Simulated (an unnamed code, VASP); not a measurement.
One calculation of AlPt, two programs

```
Al Pt
1.0
     3.06016    0.00000    0.00000
     0.00000    3.06016    0.00000
     0.00000    0.00000    3.06016
Al Pt
1 1
Cartesian
  0.0034 0.0588 0.0526
  1.5267 1.4713 1.4775
```

The cell comes from a database or a generator and needn't be the stable form of this composition.

Alike in both runs: task single point; functional PBEsol; k mesh 12 × 12 × 12; no spin polarisation.

|  | VASP | unnamed code |
| --- | --- | --- |
| version | VASP 6.6.1 | unnamed code |
| potentials or method | VASP PAW PBE potentials, release 64 (Al, Pt) | scalar-relativistic, plane waves, PAW |
| plane-wave cutoff (eV) | 520 | 420 |
| occupations | methfessel-paxton of order 1, width 0.15 eV | cold, width 0.05 eV |
| valence electrons in the cell | 13 | 21 |

```csv
,VASP,unnamed code,unnamed code less VASP
gap on the k mesh at the Fermi level (eV),none,none,-
pressure (GPa),1.7,1.8,+0.02
largest component of the traceless stress (GPa),1.75,1.73,-0.029
rms of the force components (eV/Å),0.431,0.427,-0.0043
```

Atom by atom the forces differ by 0.004 eV/Å (rms over components). A gap of «none» marks a metal or a gap that the smearing closes. The two sets of potentials don't hold the same shells in valence.

Caveats: the PAW data sets were made with another functional, which shifts forces and pressure a little (VASP). Spin-orbit coupling is left out, which matters for the levels of Pt.

Run times:

|  | VASP | unnamed code |
| --- | --- | --- |
| wall time | not given | 39 s |
| run on | 1 core | 1 thread |
| processor | Intel Xeon 6975P-C (Granite Rapids) | Arm Neoverse V2 |
| launch command | `mpirun -np 1 vasp_std > vasp.out` | `dft run input.yaml --threads 1 --pin off --max-ram 2560MiB --backend cpu --events-out ev --progress --plain --runs-dir out` |

Each time is that of a single run on a shared host, so it is rough. A time includes anything else that the run computed. The unnamed code was a development build. These times show the scale of the cost.
